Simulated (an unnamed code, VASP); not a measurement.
Two plane-wave programs on SnS2

The input INCAR:

```
SYSTEM = SnS2
ALGO = Normal
EDIFF = 1E-7
ENCUT = 520
GGA = PE
ISIF = 2
ISMEAR = -1
LASPH = .True.
LCHARG = .True.
LELF = .True.
LREAL = .False.
LVHAR = .True.
LWAVE = .False.
NBANDS = 35
NELM = 80
PREC = Accurate
SIGMA = 0.05
```

File KPOINTS:

```
k-points
0
Gamma
  8 8 3
  0 0 0
```

POSCAR

```
SnS2
1.0
    3.6758468805      0.0000000000      0.0000000000
   -1.8379234402      3.1833767789      0.0000000000
    0.0000000000      0.0000000000     12.3389486200
Sn S
2 4
Direct
    0.6468630000      0.3232870000      0.1255640000
    0.3284990000      0.6617020000      0.6229340000
   -0.0110140000     -0.0169660000      0.5095440000
   -0.0059920000     -0.0179620000      0.0045970000
    0.3394310000      0.6660380000      0.2432130000
    0.6716550000      0.3393340000      0.7453850000
```

input.yaml

```yaml
crystal:
  lattice:
    - [3.6758468805, 0.0, 0.0]
    - [-1.8379234402, 3.1833767789, 0.0]
    - [0.0, 0.0, 12.33894862]
  atoms:
    - { symbol: Sn, position: [0.646863, 0.323287, 0.125564] }
    - { symbol: Sn, position: [0.328499, 0.661702, 0.622934] }
    - { symbol: S, position: [-0.011014, -0.016966, 0.509544] }
    - { symbol: S, position: [-0.005992, -0.017962, 0.004597] }
    - { symbol: S, position: [0.339431, 0.666038, 0.243213] }
    - { symbol: S, position: [0.671655, 0.339334, 0.745385] }
hamiltonian:
  xc: pbe
  pseudopotentials: { kind: paw }
kpoints:
  mp_grid: { grid: [8, 8, 3] }
scf:
  occupations: { method: fermi_dirac, width: 0.05 }
output:
  forces: true
  stress: true
  eigenvalues: true
```

Change from the starting cell: atoms moved at random, drawn with an rms of 0.05 Å.

Alike in both runs: task single point; functional PBE; k mesh 8 × 8 × 3; occupations fermi-dirac, width 0.05 eV; no spin polarisation.

|  | VASP | unnamed code |
| --- | --- | --- |
| version | VASP 6.6.1 | unnamed code |
| potentials or method | VASP PAW PBE potentials, release 64 (Sn_d, S) | unnamed-code PAW |
| plane-wave cutoff (eV) | 520 | 420 |
| valence electrons in the cell | 52 | 52 |

The unnamed code gave:

* gap on the k mesh at the Fermi level (eV): 1.36
* least direct gap on the mesh (eV): 1.60
* pressure (GPa): 2.2
* largest component of the traceless stress (GPa): 0.84
* rms of the force components (eV/Å): 0.371

Estimate VASP's values.

gap on the k mesh at the Fermi level (eV): 1.36; least direct gap on the mesh (eV): 1.59; pressure (GPa): 2.1; largest component of the traceless stress (GPa): 0.83; rms of the force components (eV/Å): 0.371.

Atom by atom the forces differ by 0.004 eV/Å (rms over components).

Caveats: spin-orbit coupling is left out, which moves the levels of the heavy elements; an odd mesh through Γ misses points on the zone boundary, where band edges often lie (VASP); odd divisions of the mesh miss points on the zone boundary, where band edges often lie, so the gap on the mesh can be too wide (unnamed code).

How long it took:

- unnamed code: 14 s of wall time on 2 threads of an AMD EPYC 7R43 (Zen 3), started by `dft run input.yaml --threads 2 --pin off --max-ram 5120MiB --backend cpu --events-out ev --progress --plain --runs-dir out`.

Each run was timed once on a shared host, so it is rough. A time includes anything else that the run computed. The unnamed code was a development build. These times show the scale of the cost.
